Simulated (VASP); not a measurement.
# CuCl2 (I4/mmm) in VASP: equation of state

Aim: energy against volume of CuCl2 in PBE, for its equilibrium volume and stiffness.

All numbers are computed with VASP 6.6.1; they aren't measurements. Logs are shortened: lines on timing, memory, paths and dates and some standing lists are left out, and cuts for length are marked.

### Step 1. Starting point

The structure is tetragonal, space group I4/mmm (No. 139). The conventional cell has a = 4.510 Å, b = 4.510 Å, c = 13.720 Å, α = 90.00°, β = 90.00°, γ = 90.00°. Cu (site symmetry 4/mmm) is surrounded by 4 Cl at 2.25 Å. Cl (site symmetry mmm) has 2 Cu at 2.25 Å as nearest neighbours.

Measurements of this composition are mostly on another form, of space group No. 12.

### Step 2. Equation of state, PBE, 43.71 Å³/atom (volume scaled by 0.94)

INCAR reads:

```
SYSTEM = CuCl2
ALGO = Normal ; EDIFF = 1E-7
ENCUT = 520 ; GGA = PE
ISIF = 2 ; ISMEAR = -1
LASPH = .TRUE. ; LCHARG = .FALSE.
LREAL = .FALSE. ; LWAVE = .FALSE.
NBANDS = 20 ; NELM = 100
PREC = Accurate ; SIGMA = 0.05
```

KPOINTS reads:

```
k-points
0
G
  8 8 8
  0 0 0
```

POSCAR reads:

```
CuCl2
1.0
   -2.2088285535      2.2088285535      6.7198656859
    2.2088285535     -2.2088285535      6.7198656859
    2.2088285535      2.2088285535     -6.7198656859
Cu Cl
1 2
Direct
    0.0000000000      0.0000000000      0.0000000000
    0.0000000000      0.5000000000      0.5000000000
    0.5000000000      0.0000000000      0.5000000000
```

Potentials or basis: VASP PAW PBE potentials, release 64 (Cu, Cl).

On the command line:

```sh
> cat potpaw_PBE.64/Cu/POTCAR potpaw_PBE.64/Cl/POTCAR > POTCAR
> mpirun -np 1 vasp_std > vasp.out
```

OUTCAR:

```text
SYSTEM = CuCl2
   EDIFF = 1E-7
   ENCUT = 520
   GGA = PE
   ISIF = 2
   ISMEAR = -1
   LASPH = .TRUE.
   LREAL = .FALSE.
   NELM = 100
   PREC = Accurate

 Found     59 irreducible k-points:

 Following reciprocal coordinates:
            Coordinates               Weight
  0.000000  0.000000  0.000000      1.000000
  0.125000  0.000000  0.000000      8.000000
  0.250000  0.000000  0.000000      8.000000
  0.375000  0.000000  0.000000      8.000000
  0.500000  0.000000  0.000000      4.000000
  0.125000  0.125000  0.000000      8.000000
   k-points           NKPTS =     59   k-points in BZ     NKDIM =     59   number of bands    NBANDS=     20
   number of dos      NEDOS =    301   number of ions     NIONS =      3
   total plane-waves  NPLWV = 175616
   dimension x,y,z NGX =    56 NGY =   56 NGZ =   56
   dimension x,y,z NGXF=   112 NGYF=  112 NGZF=  112
   ions per type =               1   2
   NGX,Y,Z   is equivalent  to a cutoff of  12.56, 12.56, 12.56 a.u.
   NGXF,Y,Z  is equivalent  to a cutoff of  25.13, 25.13, 25.13 a.u.
 SYSTEM =  CuCl2
   PREC   = accura    normal or accurate (medium, high low for compatibility)
   ISTART =      0    job   : 0-new  1-cont  2-samecut
   ICHARG =      2    charge: 1-file 2-atom 10-const
   ISPIN  =      1    spin polarized calculation?
   LNONCOLLINEAR =      F non collinear calculations
   LSORBIT =      F    spin-orbit coupling
   LASPH  =      T    aspherical Exc in radial PAW
   ENCUT  =  520.0 eV  38.22 Ry    6.18 a.u.  13.78 13.78 13.78*2*pi/ulx,y,z
   NELM   =    100;   NELMIN=  2; NELMDL= -5     # of ELM steps
   EDIFF  = 0.1E-06   stopping-criterion for ELM
   LREAL  =      F    real-space projection
   EDIFFG = 0.1E-05   stopping-criterion for IOM
   NSW    =      0    number of steps for IOM
   IBRION =     -1    ionic relax: 0-MD 1-quasi-New 2-CG
   NFREE  =      0    steps in history (QN), initial steepest desc. (CG)
   ISIF   =      2    stress and relaxation
   ISYM   =      2    0-nonsym 1-usesym 2-fastsym
   POTIM  = 0.5000    time-step for ionic-motion
   TEBEG  =    0.0;   TEEND  =   0.0 temperature during run
   PSTRESS=    0.0 pullay stress
   NELECT =      25.0000    total number of electrons
   NUPDOWN=      -1.0000    fix difference up-down
   EMIN   =  10.00;   EMAX   =-10.00  energy-range for DOS
   EFERMI =   0.00;   METHOD = LEGACY
   ISMEAR =    -1;   SIGMA  =   0.05  broadening in eV -4-tet -1-fermi 0-gaus
   EFERMI_NEDOS =   21; number of points for ismear=-14 and -15
   IALGO  =     38    algorithm
   IMIX   =      4    mixing-type and parameters
     AMIX     =   0.40;   BMIX     =  1.00
     AMIX_MAG =   1.60;   BMIX_MAG =  1.00
  volume/ion in A,a.u.               =      43.71       295.00
  Fermi-wavevector in a.u.,A,eV,Ry     =   0.942193  1.780487 12.078273  0.887728
  Thomas-Fermi vector in A             =   2.069779
   LORBIT       =      0    0 simple, 1 ext, 2 COOP (PROOUT), +10 PAW based schemes
   GGA     = PE    functional components
   LHFCALC =     F    Hartree Fock is set to
   AEXX    =    0.0000 exact exchange contribution
   IVDW    =     0    specifies the selected vdW correction
   LEPSILON=     F    determine dielectric tensor
   LRPA    =     F    only Hartree local field effects (RPA)
 non-spin polarized calculation
  energy-cutoff  :      520.00
  volume of cell :      131.14
 maximum number of plane-waves:      3553
   NGX = 27   NGY = 27   NGZ = 27

 number of electron      24.9999997 magnetization

 Free energy of the ion-electron system (eV)
  ---------------------------------------------------
  ext. energy  EPLUGINS =         0.00000000
  ---------------------------------------------------
  free energy    TOTEN  =        -8.30196468 eV

  energy without entropy =       -8.28526308  energy(sigma->0) =       -8.29361388

 E-fermi :  -2.6940     XC(G=0):  -5.4797

 val. band max:       -2.7717437945   @ k =  -0.3750   0.3750   0.2500
 cond. band min:      -2.6247580778   @ k =   0.5000   0.3750   0.0000
 fundamental gap:      0.1469857167
 Fermi energy:        -2.6940410856

 k-point     1 :       0.0000    0.0000    0.0000
  band No.  band energies     occupation
      1     -17.6316      2.00000
      2     -16.3388      2.00000
      3      -6.7721      2.00000
      4      -6.7721      2.00000
      5      -5.2947      2.00000
      6      -4.8721      2.00000
      7      -4.4496      2.00000
      8      -4.4010      2.00000
      9      -4.4010      2.00000
     10      -4.1655      2.00000
     11      -3.7954      2.00000
     12      -3.4262      2.00000
     13      -3.4262      2.00000
     14       0.6631      0.00000
     15       2.9155      0.00000
     16       5.3443      0.00000
     17       6.3417      0.00000
     18       7.5204      0.00000
     19       7.5221      0.00000
     20       7.8808      0.00000

 k-point     2 :       0.1250    0.0000    0.0000
  band No.  band energies     occupation
      1     -17.5780      2.00000
      2     -16.3772      2.00000
      3      -7.0127      2.00000
      4      -6.7256      2.00000
      5      -5.3200      2.00000
      6      -4.9810      2.00000
      7      -4.4688      2.00000
      8      -4.4001      2.00000
      9      -4.3908      2.00000
     10      -4.1599      2.00000
     11      -3.6593      2.00000
     12      -3.4366      2.00000
     13      -3.3792      2.00000
     14       1.0382      0.00000
     15       3.0683      0.00000
     16       5.1204      0.00000
     17       6.5763      0.00000
     18       7.0593      0.00000
     19       7.6327      0.00000
     20       8.0497      0.00000

 k-point     3 :       0.2500    0.0000    0.0000
  band No.  band energies     occupation
      1     -17.4268      2.00000
      2     -16.4917      2.00000
      3      -7.4836      2.00000
      4      -6.5920      2.00000
      5      -5.3839      2.00000
      6      -5.2454      2.00000
      7      -4.5555      2.00000
      8      -4.3978      2.00000
      9      -4.3766      2.00000
     10      -4.1778      2.00000
     11      -3.4020      2.00000
     12      -3.3898      2.00000
     13      -3.2850      1.99999
     14       2.0267      0.00000
     15       3.5148      0.00000
     16       4.6583      0.00000
     17       6.4177      0.00000
     18       7.4363      0.00000
     19       7.9637      0.00000
     20       8.2339      0.00000

 k-point     4 :       0.3750    0.0000    0.0000
  band No.  band energies     occupation
      1     -17.2094      2.00000
      2     -16.6728      2.00000
      3      -7.8650      2.00000
      4      -6.3982      2.00000
      5      -5.5515      2.00000
      6      -5.4488      2.00000
      7      -4.5957      2.00000
      8      -4.4605      2.00000
      9      -4.3956      2.00000
     10      -4.1971      2.00000
     11      -3.3054      1.99999
     12      -3.2091      1.99993
     13      -3.1849      1.99989
     14       3.2151      0.00000
     15       3.9176      0.00000
     16       4.6870      0.00000
     17       5.9484      0.00000
     18       7.2188      0.00000
     19       8.0849      0.00000
     20       8.4967      0.00000

 k-point     5 :       0.5000    0.0000    0.0000
  band No.  band energies     occupation
      1     -17.0327      2.00000
      2     -16.8345      2.00000
      3      -8.0060      2.00000
      4      -6.2662      2.00000
      5      -5.7261      2.00000
      6      -5.4754      2.00000
      7      -4.6052      2.00000
      8      -4.5101      2.00000
      9      -4.3946      2.00000
     10      -4.2006      2.00000
     11      -3.2699      1.99998
     12      -3.1815      1.99988
     13      -3.1009      1.99941
     14       3.7284      0.00000
     15       4.0176      0.00000
     16       5.3074      0.00000
     17       5.4885      0.00000
     18       7.1888      0.00000
     19       7.5154      0.00000
     20       8.5971      0.00000

 k-point     6 :       0.1250    0.1250    0.0000
  band No.  band energies     occupation
      1     -17.5259      2.00000
      2     -16.4106      2.00000
      3      -7.1258      2.00000
      4      -6.8392      2.00000
      5      -5.3373      2.00000
      6      -5.1701      2.00000
      7      -4.6619      2.00000
      8      -4.2447      2.00000
      9      -4.2206      2.00000
     10      -4.1265      2.00000
     11      -3.6270      2.00000
     12      -3.5823      2.00000
     13      -3.0655      1.99881
     14       1.3478      0.00000
     15       3.2263      0.00000
     16       4.9117      0.00000
     17       6.5099      0.00000
     18       7.0928      0.00000
     19       7.6781      0.00000
     20       8.2419      0.00000

 [... further k-points ...]

------------------------ aborting loop because EDIFF is reached ----------------------------------------

  FORCE on cell =-STRESS in cart. coord.  units (eV):
  Direction    XX          YY          ZZ          XY          YZ          ZX
  --------------------------------------------------------------------------------------
  -------------------------------------------------------------------------------------
  Total        2.3805741      2.3805741     -0.0349293      0.0000000     -0.0000000      0.0000000
  in kB       29.0835675     29.0835675     -0.4267324      0.0000000     -0.0000000      0.0000000
  external PRESSURE =      19.2468009 kB  Pullay stress =       0.0000000 kB

 VOLUME and BASIS-vectors are now :
 -----------------------------------------------------------------------------
  energy-cutoff  :      520.00
  volume of cell :      131.14
      direct lattice vectors                 reciprocal lattice vectors
    -2.208828554  2.208828554  6.719865686     0.000000000  0.226364332  0.074406249
     2.208828554 -2.208828554  6.719865686     0.226364332  0.000000000  0.074406249
     2.208828554  2.208828554 -6.719865686     0.226364332  0.226364332  0.000000000

 POSITION                                       TOTAL-FORCE (eV/Angst)
 -----------------------------------------------------------------------------------
      0.00000      0.00000      0.00000         0.000000     -0.000000      0.000000
      2.20883      0.00000      0.00000        -0.000000      0.000000      0.000000
      0.00000      2.20883      0.00000         0.000000      0.000000     -0.000000
 -----------------------------------------------------------------------------------
    total drift:                               -0.000000      0.000000      0.000000

  FREE ENERGIE OF THE ION-ELECTRON SYSTEM (eV)
  ---------------------------------------------------
  free  energy   TOTEN  =        -8.3019646841 eV

  energy  without entropy=       -8.2852630842  energy(sigma->0) =       -8.29361388
```

It took 8.6 min on 1 thread of AMD EPYC 7R43 (Zen 3), shared host; peak memory 0.46 GiB.

Results:

| Item | Value |
| --- | --- |
| Free energy | -8.3020 eV |
| Pressure | 1.9 GPa |
| Band gap on the k mesh | none (metal or under the smearing width) |

Caveat: an odd number of electrons without spin polarisation forces a metal; a magnetic or distorted state may lie lower; the run has no spin polarisation; semilocal functionals often make such compounds metallic where correlation or magnetic order opens a gap, which also shifts bond lengths.

### Step 3. Equation of state, PBE, 44.64 Å³/atom (volume scaled by 0.96)

INCAR reads:

```
SYSTEM = CuCl2
  PREC = Accurate
  ENCUT = 520
  EDIFF = 1E-7
  ISMEAR = -1
  SIGMA = 0.05
  LREAL = .FALSE.
  LASPH = .TRUE.
  NELM = 80
  ALGO = Normal
  ISIF = 2
  LWAVE = .FALSE.
  LCHARG = .FALSE.
  GGA = PE
  NBANDS = 20
```

KPOINTS reads:

```
Automatic mesh
0
G
  8 8 8
  0 0 0
```

POSCAR reads:

```
CuCl2
1.0
   -2.2243841967      2.2243841967      6.7671902429
    2.2243841967     -2.2243841967      6.7671902429
    2.2243841967      2.2243841967     -6.7671902429
Cu Cl
1 2
Direct
    0.0000000000      0.0000000000      0.0000000000
    0.0000000000      0.5000000000      0.5000000000
    0.5000000000      0.0000000000      0.5000000000
```

Potentials or basis: VASP PAW PBE potentials, release 64 (Cu, Cl).

On the command line:

```sh
> cat potpaw_PBE.64/Cu/POTCAR potpaw_PBE.64/Cl/POTCAR > POTCAR
> mpirun -np 1 vasp_std > vasp.out
```

Run time: 7.9 min. Hardware: 1 thread of AMD EPYC 7R43 (Zen 3), shared host; peak memory 0.46 GiB.

It converged, with:

```yaml
Free_energy: -8.3307 eV
Pressure: 1.3 GPa
Band_gap_on_the_k_mesh: none (metal or under the smearing width)
```

Caveat: an odd number of electrons without spin polarisation forces a metal; a magnetic or distorted state may lie lower; the run has no spin polarisation; semilocal functionals often make such compounds metallic where correlation or magnetic order opens a gap, which also shifts bond lengths.

### Step 4. Equation of state, PBE, 45.57 Å³/atom (volume scaled by 0.98)

INCAR reads:

```
  PREC = Accurate
  ENCUT = 520
  EDIFF = 1E-7
  ISMEAR = -1
  SIGMA = 0.05
  LREAL = False
  LASPH = True
  NELM = 80
  ALGO = Normal
  ISIF = 2
  LWAVE = False
  LCHARG = False
  GGA = PE
  NBANDS = 20
```

KPOINTS reads:

```
Automatic mesh
0
Gamma
  8 8 8
```

POSCAR reads:

```
CuCl2
1.0
   -2.2397252621      2.2397252621      6.8138619953
    2.2397252621     -2.2397252621      6.8138619953
    2.2397252621      2.2397252621     -6.8138619953
Cu Cl
1 2
Direct
    0.0000000000      0.0000000000      0.0000000000
    0.0000000000      0.5000000000      0.5000000000
    0.5000000000      0.0000000000      0.5000000000
```

On the command line:

```sh
> cat potpaw_PBE.64/Cu/POTCAR potpaw_PBE.64/Cl/POTCAR > POTCAR
> mpirun -np 1 vasp_std > vasp.out
```

Run time: 11 min. Hardware: 1 thread of AMD EPYC 7R43 (Zen 3), shared host; peak memory 0.44 GiB.

It converged, with:

| Quantity | Value |
| --- | --- |
| Free energy | -8.3494 eV |
| Pressure | 0.8 GPa |
| Band gap on the k mesh | none (metal or under the smearing width) |

Caveat: an odd number of electrons without spin polarisation forces a metal; a magnetic or distorted state may lie lower; the run has no spin polarisation; semilocal functionals often make such compounds metallic where correlation or magnetic order opens a gap, which also shifts bond lengths.

### Step 5. Equation of state, PBE, 47.43 Å³/atom (volume scaled by 1.02)

INCAR reads:

```
SYSTEM = CuCl2
PREC = Accurate ; ENCUT = 520
EDIFF = 1E-7 ; ISMEAR = -1
SIGMA = 0.05 ; LREAL = .FALSE.
LASPH = .TRUE. ; NELM = 60
ALGO = Normal ; ISIF = 2
LWAVE = .FALSE. ; LCHARG = .FALSE.
GGA = PE ; NBANDS = 20
```

KPOINTS reads:

```
Automatic mesh
0
G
  8 8 8
  0 0 0
```

POSCAR reads:

```
CuCl2
1.0
   -2.2697922763      2.2697922763      6.9053341452
    2.2697922763     -2.2697922763      6.9053341452
    2.2697922763      2.2697922763     -6.9053341452
Cu Cl
1 2
Direct
    0.0000000000      0.0000000000      0.0000000000
    0.0000000000      0.5000000000      0.5000000000
    0.5000000000      0.0000000000      0.5000000000
```

Potentials or basis: VASP PAW PBE potentials, release 64 (Cu, Cl).

On the command line:

```sh
> cat potpaw_PBE.64/Cu/POTCAR potpaw_PBE.64/Cl/POTCAR > POTCAR
> mpirun -np 1 vasp_std > vasp.out
```

OUTCAR:

```text
SYSTEM = CuCl2
   PREC = Accurate
   ENCUT = 520
   EDIFF = 1E-7
   ISMEAR = -1
   LREAL = .FALSE.
   LASPH = .TRUE.
   NELM = 60
   ISIF = 2
   GGA = PE

 Found     59 irreducible k-points:

 Following reciprocal coordinates:
            Coordinates               Weight
  0.000000  0.000000  0.000000      1.000000
  0.125000  0.000000 -0.000000      8.000000
  0.250000  0.000000 -0.000000      8.000000
  0.375000  0.000000 -0.000000      8.000000
[... 217 lines left out ...]

  FORCE on cell =-STRESS in cart. coord.  units (eV):
  Direction    XX          YY          ZZ          XY          YZ          ZX
  --------------------------------------------------------------------------------------
  -------------------------------------------------------------------------------------
  Total       -0.1634936     -0.1634936     -0.0303326      0.0000000      0.0000000      0.0000000
  in kB       -1.8407484     -1.8407484     -0.3415103      0.0000000      0.0000000      0.0000000
  external PRESSURE =      -1.3410024 kB  Pullay stress =       0.0000000 kB

 VOLUME and BASIS-vectors are now :
 -----------------------------------------------------------------------------
  energy-cutoff  :      520.00
  volume of cell :      142.30
      direct lattice vectors                 reciprocal lattice vectors
    -2.269792276  2.269792276  6.905334145     0.000000000  0.220284475  0.072407792
     2.269792276 -2.269792276  6.905334145     0.220284475  0.000000000  0.072407792
     2.269792276  2.269792276 -6.905334145     0.220284475  0.220284475  0.000000000

 POSITION                                       TOTAL-FORCE (eV/Angst)
 -----------------------------------------------------------------------------------
      0.00000      0.00000      0.00000         0.000000      0.000000      0.000000
      2.26979      0.00000      0.00000         0.000000      0.000000      0.000000
      0.00000      2.26979      0.00000        -0.000000     -0.000000     -0.000000
 -----------------------------------------------------------------------------------
    total drift:                                0.000000     -0.000000     -0.000000

  FREE ENERGIE OF THE ION-ELECTRON SYSTEM (eV)
  ---------------------------------------------------
  free  energy   TOTEN  =        -8.3608875235 eV

  energy  without entropy=       -8.3436128289  energy(sigma->0) =       -8.35225018
```

OSZICAR:

```text
N       E                     dE             d eps       ncg     rms          rms(c)
DAV:   1     0.205579996934E+03    0.20558E+03   -0.96118E+03  2360   0.106E+03
DAV:   2     0.222626536112E+02   -0.18332E+03   -0.16917E+03  2648   0.249E+02
[... 11 lines left out ...]
DAV:  14    -0.836089361806E+01   -0.53769E-05   -0.19727E-04  3032   0.351E-01    0.300E-02
DAV:  15    -0.836089249886E+01    0.11192E-05   -0.30343E-05  3132   0.794E-02    0.205E-02
DAV:  16    -0.836088662148E+01    0.58774E-05   -0.20783E-05  3148   0.140E-01    0.223E-03
DAV:  17    -0.836088719237E+01   -0.57089E-06   -0.51354E-06  2960   0.146E-02    0.469E-03
DAV:  18    -0.836088749792E+01   -0.30555E-06   -0.24496E-07  2504   0.102E-02    0.317E-03
DAV:  19    -0.836088752352E+01   -0.25592E-07   -0.37856E-07  2724   0.210E-02
   1 F= -.83608875E+01 E0= -.83522502E+01  d E =-.172747E-01
```

stdout:

```text
POSCAR found type information on POSCAR CuCl
 POSCAR found :  2 types and       3 ions
 scaLAPACK will be used
 LDA part: xc-table for (Slater+PW92), standard interpolation
 POSCAR, INCAR and KPOINTS ok, starting setup
 FFT: planning ... GRIDC
 FFT: planning ... GRID_SOFT
 FFT: planning ... GRID
 WAVECAR not read
 entering main loop
```

Run time: 9.1 min. Hardware: 1 thread of AMD EPYC 7R43 (Zen 3), shared host; peak memory 0.52 GiB.

Results:

```yaml
Free_energy: -8.3609 eV
Pressure: -0.1 GPa
Band_gap_on_the_k_mesh: none (metal or under the smearing width)
```

Caveat: an odd number of electrons without spin polarisation forces a metal; a magnetic or distorted state may lie lower; the run has no spin polarisation; semilocal functionals often make such compounds metallic where correlation or magnetic order opens a gap, which also shifts bond lengths.

### Step 6. Equation of state, PBE

Potentials or basis: VASP PAW PBE potentials, release 64 (Cu, Cl).

No new run: the results of the series are fitted here.

What came out:

```
Equilibrium volume                        : 47.18 Å³/atom
Bulk modulus at fixed shape and positions : 22 GPa
Pressure derivative of the bulk modulus   : 4.5 (rough: it moves with the points fitted)
```

Energy against volume, from the lowest point:
| volume (Å³/atom) | energy (meV/atom) |
| --- | --- |
| 43.714 | 19.64 |
| 44.644 | 10.07 |
| 45.574 | 3.84 |
| 46.505 | 0.58 |
| 47.435 | 0.00 |

Caveat: the cell was scaled at fixed shape and fractional positions, which overstates the stiffness of a crystal with free parameters, most of all of layers and chains; the run has no spin polarisation.
